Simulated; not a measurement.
# AlGa3N4: consecutive steps of a trajectory

Computed with an electronic-structure code, DFT PBE, scalar-relativistic, plane waves, PAW. The runs took a 420 eV cutoff, a shifted (0.5, 0.5, 0.5 steps) 2×2×2 mesh and Fermi–Dirac smearing (0.1 eV). The mesh is coarse. No spin polarisation.

16 atoms, starting at 1.04 times the perfect crystal's volume (space group P-43m, the cell as given, not relaxed at this level); Langevin thermostat at 1200 K (friction 0.02 fs⁻¹), fixed cell; 54 steps of 2 fs. The run is short and not equilibrated.

Positions in Å, velocities in 0.01 Å/fs, forces in eV/Å; dE is the potential energy from the first frame shown.

```xyz
16
Lattice="-4.5305 4.5305 0.0000 0.0000 4.5305 -4.5305 -4.5305 0.0000 -4.5305" Properties=species:S:1:pos:R:3:v100:R:3:forces:R:3 pbc="T T T" time_fs=36.00 dE_eV=0.0000 T_K=878
Al   -4.5944    4.5149   -4.4791    0.1358   -0.0545   -0.2397    2.0963   -0.4537    1.1571
Al   -0.0788   -0.0988    0.0234    0.0840    0.3395    0.1090    0.2659    1.7010   -0.0687
Ga   -2.2753    2.1694    0.0690   -0.1576   -0.4506    0.6434   -0.3525    0.3174   -1.2432
Ga   -2.2989    2.2355   -4.4292   -0.0992    0.1163    0.1060    0.1448   -0.9155   -0.7936
Ga   -2.2701    4.6427   -2.1356   -0.0020    0.4946    0.5555   -0.5323    1.1976    0.2810
Ga   -2.1813   -0.0638   -2.1927   -0.0748   -0.4769    0.4601   -0.9805   -0.6441   -0.9156
Ga   -0.1105    2.5085   -2.2574    0.2328    0.2426   -0.3494    0.9072   -2.2512    0.4527
Ga   -4.3329    2.2655   -2.3596    0.7161    0.1215    0.1157   -2.5344    1.5641    2.5234
N    -5.7218    3.3476   -3.4749   -0.2679   -0.2890   -0.8801    2.0672    0.6023    1.0834
N    -1.3286    3.5650   -3.3621   -0.3219    1.1465    0.6434    1.6212   -1.3175   -0.7543
N    -5.5208    5.5953   -5.5389    0.7083    0.4937   -0.0194   -1.1779    2.1277   -0.8098
N    -1.1104    1.0545   -1.1739    1.4967    0.1073   -0.0327    0.5292    1.4234    1.4352
N    -3.3520    3.3663   -5.6085    0.8466    0.2104    0.5219   -1.1923    0.8246    0.9012
N    -3.3907    3.5626   -1.0590    0.1227    0.3974   -0.8886   -0.5404   -2.4888   -0.0738
N    -3.3959    5.7689   -3.2542    1.7992    0.0105    0.4928   -1.7102   -0.8858   -0.9961
N    -3.4747    0.9902   -3.2873   -0.6688   -0.7758   -0.3340    1.3886   -0.8017   -2.1792
16
Lattice="-4.5305 4.5305 0.0000 0.0000 4.5305 -4.5305 -4.5305 0.0000 -4.5305" Properties=species:S:1:pos:R:3:v100:R:3:forces:R:3 pbc="T T T" time_fs=38.00 dE_eV=0.1483 T_K=1001
Al   -4.5910    4.5157   -4.4835    0.1943    0.1328   -0.2040    2.0054   -0.4865    1.2111
Al   -0.0770   -0.0885    0.0233    0.1004    0.6749   -0.1203    0.3008    1.4346   -0.1283
Ga   -2.2757    2.1605    0.0834    0.1205   -0.4371    0.7903   -0.1292    0.4249   -1.6714
Ga   -2.3020    2.2364   -4.4266   -0.2108   -0.0297    0.1604    0.2960   -0.8772   -0.6333
Ga   -2.2708    4.6504   -2.1245   -0.0637    0.2740    0.5479   -0.2750    1.2249    0.3635
Ga   -2.1808   -0.0741   -2.1832    0.1307   -0.5501    0.4923   -0.6480   -0.3084   -0.9699
Ga   -0.1058    2.5127   -2.2655    0.2358    0.1811   -0.4636    0.9776   -2.1867    0.5834
Ga   -4.3200    2.2691   -2.3566    0.5792    0.2353    0.1837   -2.5312    1.4476    2.3451
N    -5.7251    3.3398   -3.4858   -0.0527   -0.4676   -0.1955    2.2234    0.9177    1.2409
N    -1.3316    3.5858   -3.3481    0.0368    0.9011    0.7343    1.7394   -1.6765   -1.0332
N    -5.5072    5.6120   -5.5415    0.6482    1.1700   -0.2336   -1.2037    2.0148   -0.6352
N    -1.0785    1.0597   -1.1685    1.6600    0.4026    0.5479   -0.0106    1.2753    1.0715
N    -3.3369    3.3749   -5.5980    0.6426    0.6429    0.5152   -1.4560    0.7004    0.7773
N    -3.3933    3.5679   -1.0818   -0.3986    0.1260   -1.3696   -0.6755   -2.6057    0.3347
N    -3.3640    5.7671   -3.2452    1.3510   -0.1847    0.4089   -2.2801   -0.7867   -0.9696
N    -3.4922    0.9706   -3.2962   -1.0663   -1.1583   -0.5306    1.6667   -0.5127   -1.8865
16
Lattice="-4.5305 4.5305 0.0000 0.0000 4.5305 -4.5305 -4.5305 0.0000 -4.5305" Properties=species:S:1:pos:R:3:v100:R:3:forces:R:3 pbc="T T T" time_fs=40.00 dE_eV=0.2530 T_K=1041
Al   -4.5866    4.5184   -4.4869    0.2384    0.1396   -0.1325    1.7863   -0.4506    1.1855
Al   -0.0764   -0.0722    0.0224   -0.0416    0.9476    0.0232    0.3365    0.9883   -0.1938
Ga   -2.2753    2.1520    0.0998   -0.0837   -0.4131    0.8468    0.0534    0.5297   -2.0168
Ga   -2.3063    2.2340   -4.4234   -0.2117   -0.2050    0.1633    0.4137   -0.7710   -0.5289
Ga   -2.2729    4.6565   -2.1128   -0.1368    0.3390    0.6248   -0.0122    1.1601    0.4158
Ga   -2.1787   -0.0855   -2.1733    0.0782   -0.5884    0.5000   -0.3380    0.0637   -0.9943
Ga   -0.1033    2.5165   -2.2746    0.0111    0.1989   -0.4429    1.0823   -2.1169    0.7498
Ga   -4.3090    2.2741   -2.3513    0.5205    0.2612    0.3421   -2.4929    1.1999    2.0817
N    -5.7251    3.3272   -3.4824    0.0535   -0.7723    0.5260    2.3350    1.2787    1.1990
N    -1.3294    3.5998   -3.3344    0.1816    0.4855    0.6222    1.7341   -1.8906   -1.2689
N    -5.4962    5.6364   -5.5515    0.4578    1.2450   -0.7362   -1.1639    1.6755   -0.2801
N    -1.0455    1.0694   -1.1564    1.5983    0.5583    0.6282   -0.6116    1.1265    0.6265
N    -3.3254    3.3884   -5.5868    0.4896    0.6981    0.5979   -1.6816    0.5160    0.7029
N    -3.4031    3.5645   -1.1081   -0.5794   -0.4602   -1.2281   -0.6976   -2.5419    0.7966
N    -3.3410    5.7608   -3.2350    0.9105   -0.4288    0.6103   -2.7459   -0.6464   -0.9992
N    -3.5125    0.9498   -3.3077   -0.9369   -0.9014   -0.5952    2.0026   -0.1209   -1.4758
16
Lattice="-4.5305 4.5305 0.0000 0.0000 4.5305 -4.5305 -4.5305 0.0000 -4.5305" Properties=species:S:1:pos:R:3:v100:R:3:forces:R:3 pbc="T T T" time_fs=42.00 dE_eV=0.3282 T_K=961
Al   -4.5803    4.5203   -4.4869    0.3844    0.0492    0.1298    1.5362   -0.3192    1.0756
Al   -0.0763   -0.0529    0.0218    0.0479    0.9603   -0.0796    0.3313    0.4377   -0.2544
Ga   -2.2769    2.1444    0.1162   -0.0698   -0.3440    0.7956    0.2600    0.6570   -2.2132
Ga   -2.3091    2.2280   -4.4188   -0.0681   -0.4011    0.2979    0.5060   -0.6155   -0.4842
Ga   -2.2777    4.6628   -2.1005   -0.3421    0.2884    0.6037    0.2675    1.0033    0.4543
Ga   -2.1771   -0.0980   -2.1648    0.0894   -0.6542    0.3473   -0.0539    0.4048   -1.0090
Ga   -0.1022    2.5205   -2.2814    0.1001    0.2018   -0.2387    1.1474   -2.0495    0.8929
Ga   -4.2988    2.2790   -2.3432    0.4993    0.2220    0.4597   -2.4425    0.8526    1.7382
N    -5.7196    3.3180   -3.4708    0.4975   -0.1324    0.6229    2.2990    1.4553    1.0103
N    -1.3267    3.6100   -3.3255    0.0799    0.5356    0.2566    1.6680   -1.9807   -1.3412
N    -5.4846    5.6660   -5.5627    0.7026    1.6848   -0.3614   -1.1329    1.1716    0.1042
N    -1.0157    1.0769   -1.1429    1.3419    0.1936    0.6972   -1.1702    1.1090    0.2048
N    -3.3143    3.4027   -5.5750    0.6124    0.7151    0.5835   -1.9005    0.2964    0.6613
N    -3.4154    3.5555   -1.1281   -0.6476   -0.4278   -0.7401   -0.5681   -2.3275    1.1910
N    -3.3303    5.7498   -3.2262    0.1419   -0.6566    0.2676   -3.0380   -0.4557   -1.0632
N    -3.5268    0.9300   -3.3217   -0.4722   -1.0436   -0.7620    2.2908    0.3601   -0.9674
16
Lattice="-4.5305 4.5305 0.0000 0.0000 4.5305 -4.5305 -4.5305 0.0000 -4.5305" Properties=species:S:1:pos:R:3:v100:R:3:forces:R:3 pbc="T T T" time_fs=44.00 dE_eV=0.3505 T_K=929
Al   -4.5742    4.5189   -4.4813    0.2211   -0.1730    0.4216    1.3638   -0.0514    0.8521
Al   -0.0754   -0.0345    0.0205    0.0479    0.8543   -0.0513    0.3136   -0.1534   -0.2433
Ga   -2.2752    2.1374    0.1315    0.2379   -0.3482    0.7339    0.4380    0.8066   -2.2509
Ga   -2.3084    2.2199   -4.4123    0.1386   -0.4017    0.3508    0.5581   -0.4340   -0.4851
Ga   -2.2858    4.6686   -2.0901   -0.4668    0.2828    0.4459    0.5824    0.7635    0.5646
Ga   -2.1751   -0.1117   -2.1576    0.1158   -0.7145    0.3762    0.1639    0.7176   -0.9949
Ga   -0.0990    2.5223   -2.2850    0.2220   -0.0210   -0.1203    1.1253   -1.9470    0.9750
Ga   -4.2918    2.2837   -2.3348    0.1975    0.2380    0.3727   -2.3519    0.4116    1.3485
N    -5.7051    3.3216   -3.4593    0.9327    0.4780    0.5088    2.0278    1.3057    0.7914
N    -1.3256    3.6181   -3.3227    0.0341    0.2646    0.0340    1.6283   -2.0067   -1.2353
N    -5.4719    5.6998   -5.5674    0.5673    1.6576   -0.0904   -1.1804    0.5735    0.3692
N    -0.9920    1.0812   -1.1268    0.9943    0.2391    0.8866   -1.6230    1.2220   -0.2121
N    -3.3057    3.4185   -5.5603    0.2307    0.8449    0.8791   -2.0546    0.0257    0.6027
N    -3.4304    3.5407   -1.1414   -0.8241   -1.0301   -0.5679   -0.2661   -1.9619    1.4973
N    -3.3269    5.7327   -3.2213    0.1873   -1.0411    0.2166   -3.1788   -0.1524   -1.1470
N    -3.5300    0.9107   -3.3355    0.1626   -0.8508   -0.5879    2.4539    0.8807   -0.4322
16
Lattice="-4.5305 4.5305 0.0000 0.0000 4.5305 -4.5305 -4.5305 0.0000 -4.5305" Properties=species:S:1:pos:R:3:v100:R:3:forces:R:3 pbc="T T T" time_fs=46.00 dE_eV=0.3491 T_K=815
Al   -4.5703    4.5153   -4.4728    0.1673   -0.1772    0.4154    1.2543    0.2940    0.5897
Al   -0.0754   -0.0213    0.0197   -0.0459    0.4544   -0.0267    0.3674   -0.6367   -0.1578
Ga   -2.2693    2.1312    0.1457    0.3550   -0.2738    0.6867    0.4890    0.8850   -2.1836
Ga   -2.3039    2.2135   -4.4048    0.3115   -0.2377    0.4024    0.5354   -0.2686   -0.5182
Ga   -2.2945    4.6728   -2.0805   -0.4016    0.1328    0.5069    0.8506    0.4593    0.7048
Ga   -2.1729   -0.1259   -2.1505    0.1038   -0.7009    0.3307    0.2841    1.0252   -0.9550
Ga   -0.0945    2.5213   -2.2860    0.2262   -0.0798    0.0208    1.0652   -1.8346    1.0287
Ga   -4.2895    2.2904   -2.3269    0.0358    0.4280    0.4121   -2.2461   -0.1034    0.9283
N    -5.6892    3.3330   -3.4482    0.6299    0.6448    0.5933    1.6813    1.0050    0.6004
N    -1.3227    3.6224   -3.3227    0.2442    0.1723   -0.0190    1.5634   -1.9706   -1.0332
N    -5.4622    5.7321   -5.5693    0.3887    1.5306   -0.0817   -1.2473   -0.0001    0.5684
N    -0.9745    1.0861   -1.1085    0.7338    0.2652    0.9132   -1.9753    1.3511   -0.5882
N    -3.3039    3.4363   -5.5445   -0.0474    0.9081    0.7018   -2.0844   -0.2739    0.5418
N    -3.4483    3.5217   -1.1495   -0.9398   -0.8295   -0.2303    0.1633   -1.4662    1.7568
N    -3.3289    5.7126   -3.2159   -0.3867   -0.9382    0.3138   -3.1852    0.2254   -1.3009
N    -3.5238    0.8961   -3.3479    0.4580   -0.5791   -0.6209    2.4843    1.3092    0.0181
16
Lattice="-4.5305 4.5305 0.0000 0.0000 4.5305 -4.5305 -4.5305 0.0000 -4.5305" Properties=species:S:1:pos:R:3:v100:R:3:forces:R:3 pbc="T T T" time_fs=48.00 dE_eV=0.3040 T_K=756
Al   -4.5651    4.5109   -4.4647    0.3479   -0.2452    0.3849    1.1423    0.6360    0.3688
Al   -0.0788   -0.0180    0.0171   -0.2905   -0.1373   -0.2331    0.5051   -0.8242    0.0094
Ga   -2.2634    2.1277    0.1594    0.2342   -0.0741    0.6813    0.4751    0.8902   -2.0779
Ga   -2.2966    2.2101   -4.3989    0.4174   -0.0973    0.1865    0.4446   -0.1795   -0.5252
Ga   -2.3012    4.6756   -2.0702   -0.2589    0.1489    0.5242    0.9669    0.2782    0.6491
Ga   -2.1696   -0.1387   -2.1436    0.2295   -0.5690    0.3593    0.3401    1.3353   -0.9711
Ga   -0.0900    2.5186   -2.2849    0.2258   -0.1880    0.0922    0.9944   -1.7307    1.0694
Ga   -4.2902    2.2981   -2.3179   -0.1028    0.3402    0.4838   -2.1217   -0.6566    0.4610
N    -5.6734    3.3441   -3.4341    0.9347    0.4419    0.8041    1.3585    0.6894    0.3838
N    -1.3173    3.6204   -3.3245    0.2920   -0.3642   -0.1392    1.4177   -1.8172   -0.7719
N    -5.4557    5.7616   -5.5701    0.2568    1.3761    0.0093   -1.3174   -0.5283    0.7037
N    -0.9647    1.0925   -1.0946    0.2359    0.3783    0.4610   -2.1815    1.4303   -0.7814
N    -3.3013    3.4547   -5.5314    0.2981    0.9170    0.5985   -2.1178   -0.5903    0.5240
N    -3.4667    3.5061   -1.1543   -0.8715   -0.7031   -0.2267    0.6269   -0.9757    1.9758
N    -3.3462    5.6977   -3.2152   -1.3187   -0.5411   -0.2484   -2.8844    0.4316   -1.3242
N    -3.5106    0.8839   -3.3586    0.8545   -0.6142   -0.4229    2.3512    1.6115    0.3068
```

Task: What is the next frame? The thermostat's random kicks make it one of many possible.

Result:
```xyz
16
Lattice="-4.5305 4.5305 0.0000 0.0000 4.5305 -4.5305 -4.5305 0.0000 -4.5305" Properties=species:S:1:pos:R:3:v100:R:3:forces:R:3 pbc="T T T" time_fs=50.00 dE_eV=0.2018 T_K=866
Al   -4.5555    4.5067   -4.4596    0.6012   -0.1697    0.1250    0.9988    0.8842    0.2417
Al   -0.0841   -0.0241    0.0134   -0.2379   -0.4650   -0.1329    0.6470   -0.7056    0.1290
Ga   -2.2583    2.1277    0.1730    0.2730    0.0734    0.6847    0.4309    0.8448   -1.9880
Ga   -2.2878    2.2079   -4.3939    0.4588   -0.1235    0.3122    0.3230   -0.1910   -0.4888
Ga   -2.3072    4.6793   -2.0599   -0.3416    0.2203    0.5012    0.9920    0.0976    0.4420
Ga   -2.1644   -0.1505   -2.1356    0.2815   -0.6055    0.4376    0.3599    1.6064   -1.0546
Ga   -0.0841    2.5141   -2.2838    0.3592   -0.2607    0.0200    0.9017   -1.6443    1.1230
Ga   -4.2923    2.3045   -2.3077   -0.1032    0.2868    0.5277   -2.0301   -1.2371   -0.0502
N    -5.6532    3.3518   -3.4217    1.0598    0.3140    0.4258    1.0097    0.4261    0.2305
N    -1.3065    3.6081   -3.3307    0.7686   -0.8466   -0.4571    1.1446   -1.4898   -0.4084
N    -5.4499    5.7833   -5.5655    0.3198    0.7731    0.4516   -1.4233   -0.9485    0.6880
N    -0.9642    1.1034   -1.0863   -0.1914    0.7048    0.3696   -2.1834    1.3282   -0.7466
N    -3.2974    3.4683   -5.5184    0.0930    0.4262    0.6960   -2.1177   -0.8537    0.4535
N    -3.4857    3.4879   -1.1566   -0.9889   -1.0742    0.0113    1.1516   -0.3879    2.1840
N    -3.3747    5.6860   -3.2205   -1.5005   -0.6249   -0.2701   -2.3290    0.5034   -1.2019
N    -3.4948    0.8728   -3.3667    0.7099   -0.4898   -0.3838    2.1243    1.7672    0.4469
```

Cost: 1 run of about 6 core-minutes (earlier runs that led there not counted), on Intel Xeon Platinum 8488C (Sapphire Rapids) (shared hosts).